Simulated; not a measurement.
Ta2Se:

```
Ta Se
1.0
     3.37500    0.00000    0.00000
     0.00000    3.37500    0.00000
     0.00000    0.00000    9.83200
Ta Se
4 2
Direct
  0.00000 0.50000 0.92240
  0.50000 0.00000 0.07760
  0.00000 0.50000 0.24470
  0.50000 0.00000 0.75530
  0.00000 0.50000 0.63350
  0.50000 0.00000 0.36650
```

Base run:

```yaml
Program: an electronic-structure code
Functional: PBEsol
Potentials_or_basis: built-in PAW
Cutoff: 420 eV
Density_cutoff: 1680 eV
k_mesh: 8 × 8 × 3
Occupations: fermi-dirac, width 0.05 eV
Spin: no spin polarisation
Hubbard_terms: Ta d U = 1 eV
```

Its results: band gap on the k mesh none (metal or under the smearing width); pressure -2.2 GPa; largest force 0.133 eV/Å.

Question: After a change of settings the same cell gave: band gap on the k mesh none (metal or under the smearing width); pressure -2.9 GPa; largest force 0.170 eV/Å. Which change was it?
A. functional from PBEsol to LDA; hubbard terms from Ta d U = 1 eV to none; hubbard projectors from ortho-atomic (the default) to none
B. hubbard terms from Ta d U = 1 eV to none; hubbard projectors from ortho-atomic (the default) to none
C. hubbard terms from Ta d U = 1 eV to Ta d U = 3 eV
D. functional from PBEsol to r2SCAN; cutoff from 420 eV to 500 eV; density cutoff from 1680 eV to 2000 eV; hubbard terms from Ta d U = 1 eV to none; hubbard projectors from ortho-atomic (the default) to none

Answer: B.

Caveats: the PAW data sets come from PBE, with cores solved anew for the run's functional, which leaves a small shift of forces and pressure; U without spin polarisation on a metal has little footing (some runs).

Not every run made on this cell is shown here.

Cost: 12 timed runs behind this (inputs of 6 atoms) needed 26 s to 4.8 min of wall time each (median 47 s), on 2 threads of Intel Xeon at 2.5 GHz (Skylake/Cascade Lake). Among them: LDA band structure, 37 s; PBEsol band structure, 42 s; PBEsol+U band structure (7 runs), 45 to 57 s each; r2SCAN band structure, 48 s; PBEsol band structure with spin-orbit coupling, 4.8 min. This isn't a like-for-like benchmark. The hosts were shared, and the program was a development build.
